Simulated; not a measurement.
A run of the program:

input.yaml

```yaml
crystal:
  lattice:
    - [-1.6624996, 1.6624996, 5.70069652]
    - [1.6624996, -1.6624996, 5.70069652]
    - [1.6624996, 1.6624996, -5.70069652]
  atoms:
    - { symbol: Ta, position: [0.74958442, 0.74958442, 0.0] }
    - { symbol: Ta, position: [0.49958442, 0.99958442, 0.5] }
    - { symbol: P, position: [0.16641757, 0.16641757, 0.0] }
    - { symbol: P, position: [0.91641757, 0.41641757, 0.5] }
hamiltonian:
  xc: pbe
  pseudopotentials: { kind: paw }
kpoints:
  mp_grid: { grid: [11, 11, 11] }
scf:
  occupations: { method: gaussian, width: 0.02 }
output:
  forces: true
  stress: true
  eigenvalues: true
```

Potentials or basis: built-in PAW.

Run with:

```bash
$ dft run input.yaml --threads 2 --pin off --max-ram 5632MiB --backend cpu --events-out ev --progress --plain --runs-dir out
```

Hardware: 2 threads of Arm Neoverse V1, on a shared host.

Task: Estimate the wall time of this run.

Result: Wall time 8.2 s on 2 threads of Arm Neoverse V1, with other jobs on the host, peak memory 0.45 GiB. Counts: scf iterations 6, plane waves 1215, k points 126, bands 22.
